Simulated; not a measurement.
Computed with DFT PBE, scalar-relativistic, plane waves, PAW. Settings: cutoff 420 eV, Γ-centred meshes spaced at most about 0.3 Å⁻¹, and about 0.25 Å⁻¹ or finer for metals (2π included), Gaussian smearing. Cells run with spin keep no moment; the others have no spin polarisation.

Each guess is relaxed in cell and atoms at zero pressure, on a coarse mesh first where it starts far from rest and then on a converged one. The steps can't lower the symmetry of the start, but it can rise. Energies are static (0 K, no zero-point motion).

Two unrelaxed guesses for TiGe2:

A.

Space group P4/mmm (No. 123). a = 2.854 Å, b = 2.854 Å, c = 5.916 Å, α = 90.00°, β = 90.00°, γ = 90.00°
```tsv
atom	site	symmetry	x	y	z
Ti	1a	4/mmm	0.0000	0.0000	0.0000
Ge	2h	4mm	0.5000	0.5000	0.2843
```

B.

Space group P6/mmm (No. 191). a = 4.200 Å, b = 4.200 Å, c = 3.446 Å, α = 90.00°, β = 90.00°, γ = 120.00°
```
atom  site  symmetry       x       y       z
  Ti    1b     6/mmm  0.0000  0.0000  0.5000
  Ge    2d      -6m2  0.3333  0.6667  0.5000
```

Question: Do they relax into the same structure? If not, which is lower?

Answer: No. A ends lower, by 0.53 eV/atom. A: P4/mmm at 16.1 Å³/atom → P4/mmm at 17.3 Å³/atom; B: P6/mmm at 17.6 Å³/atom → P6/mmm at 18.1 Å³/atom. Counting Ge atoms around Ti (those within 1.25 times the shortest such distance or 1.15 times the sum of covalent radii), the end of A has Ti 8 and the end of B has Ti 6. The end of A holds Ge–Ge pairs (shortest 2.51 Å); in the end of B the shortest Ge–Ge distance is 2.66 Å, near bonding range too. End of A. Conventional cell: a = 2.899 Å, c = 6.170 Å. Around Ti lie 8 Ge at 2.75 Å and 4 Ti at 2.90 Å; Ge has 1 Ge at 2.51 Å, 4 Ti at 2.75 Å and 4 Ge at 2.90 Å. End of B. Conventional cell: a = 4.857 Å, c = 2.657 Å. Ti is surrounded by 2 Ti at 2.66 Å and 6 Ge at 2.80 Å; Ge has 5 Ge at 2.66–2.80 Å and 3 Ti at 2.80 Å.

Cells without such a test can be saddle points. Shaken at random and relaxed again, the end of A came back. Neither end is the lowest form computed: that has space group Fddd (No. 70), is reached from a cell as deposited in COD and lies 109 meV/atom below the better end. Some structure types and database cells were kept out of the candidates from the start, so a known form may be missing.
